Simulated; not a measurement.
LuHg: strain and displacement

```
CELL_PARAMETERS angstrom
3.60700 0.00000 0.00000
0.00000 3.60700 0.00000
0.00000 0.00000 3.60700
ATOMIC_POSITIONS crystal
Lu 0.50000 0.50000 0.50000
Hg 0.00000 0.00000 0.00000
```

Atoms are numbered in the order listed.

The cell is COD entry 1523433, as deposited and not checked against the literature; nothing was relaxed.

Spin–orbit coupling is left out, though it moves levels of the heavy atoms by tenths of an eV or more.

Level of theory: DFT, PBE, all-electron PAW with datasets made for the crystal, scalar-relativistic.

Numerical set-up: a Γ-centred 10×10×10 k mesh, Fermi–Dirac smearing of 0.05 eV, cutoff 340 eV (chosen by the program for this cell), no spin polarisation.

The unchanged cell is at 3.05 GPa.

In a metal, stresses and small energies carry noise from the k mesh.

x, y and z are the Cartesian axes of the cell as listed; fractional coordinates follow a strain, and an engineering shear is twice the off-diagonal strain component.

(1) One change gave: energy change +8 meV/atom; stress change (xx, yy, zz, yz, xz, xy) -0.85, -0.85, 1.57, 0.00, 0.00, 0.00 GPa, compression positive. Which change was it?
A. atom 2 (Hg) moved by (0.0289, 0.0289, 0.0289) Å
B. z strained by +1 % at fixed volume
C. z strained by -4 % at fixed volume

## Answers

(1) C. For z strained by +1 % at fixed volume: energy change under 1 meV/atom; stress change (xx, yy, zz, yz, xz, xy) 0.23, 0.23, -0.47, 0.00, 0.00, 0.00 GPa, compression positive. For atom 2 (Hg) moved by (0.0289, 0.0289, 0.0289) Å: energy change +2 meV/atom; stress change (xx, yy, zz, yz, xz, xy) 0.05, 0.05, 0.05, 0.04, 0.04, 0.04 GPa, compression positive; change of the force on Hg2 (-0.077, -0.077, -0.077) eV/Å.

Time and hardware: 4 timed runs behind this (inputs of 2 atoms) took 9.9 to 21 s of wall time each, on one thread of AMD EPYC 9R45 (Zen 5), where recorded. Launch command: `dft run input.yaml --threads 1 --pin off --max-ram 2048MiB --backend cpu --events-out ev --progress --plain --runs-dir out`. Some hosts were shared, so the times are rough. The program was a development build.
